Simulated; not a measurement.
The system is Ge2Pt.

```
Pt Ge
1.0
     5.77900    0.00000    0.00000
     0.00000    6.19700    0.00000
     0.00000    0.00000    2.91400
Pt Ge
2 4
Direct
  0.50000 0.50000 0.50000
  0.00000 0.00000 0.00000
  0.67000 0.87500 0.50000
  0.33000 0.12500 0.50000
  0.83000 0.37500 0.00000
  0.17000 0.62500 0.00000
```

```yaml
Program: an electronic-structure code
Task: single point
Functional: PBE
Potentials_or_basis: built-in PAW
Cutoff: "420 eV (not typed: the program's choice for these potentials)"
k_mesh: 5 × 5 × 9
Occupations: fermi-dirac, width 0.05 eV
Spin: no spin polarisation
```

On this cell: pressure 6.5 GPa; largest force 0.351 eV/Å; band gap on the k mesh none (metal or under the smearing width).

The same run follows on a disturbed copy (atoms moved at random, drawn with an rms of 0.05 Å):

```
CELL_PARAMETERS angstrom
5.77900 0.00000 0.00000
0.00000 6.19700 0.00000
0.00000 0.00000 2.91400
ATOMIC_POSITIONS crystal
Pt 0.50327 0.50118 0.50168
Pt 0.00196 0.99688 0.99347
Ge 0.66783 0.87552 0.50975
Ge 0.33544 0.12100 0.50625
Ge 0.83439 0.37327 0.98495
Ge 0.17584 0.62554 0.01127
```

Task: What changes?

Result: The energy (extrapolated to zero smearing) moves by +2.9 meV/atom; pressure 6.4 GPa; largest force 0.509 eV/Å; band gap on the k mesh none (metal or under the smearing width).

Forces in eV/Å, atoms in the order of the input:
```
Pt   0.049 -0.247 -0.041
Pt   0.004  0.099  0.229
Ge   0.123 -0.275 -0.118
Ge  -0.020  0.459 -0.096
Ge   0.337 -0.096  0.138
Ge  -0.492  0.060 -0.112
```

Stress tensor (GPa, compression positive):
```
 7.60 -0.99  0.52
-0.99  5.00 -0.13
 0.52 -0.13  6.68
```

Cost: of two timed runs behind this (PBE single point; inputs of 6 atoms), the shorter took 6.7 s of wall time and the longer 43 s, on 2 threads of Arm Neoverse V1. Launch command: `dft run input.yaml --threads 2 --pin off --max-ram 5120MiB --backend cpu --events-out ev --progress --plain --runs-dir out`. The hosts were shared, so the times are rough. The program was a development build.
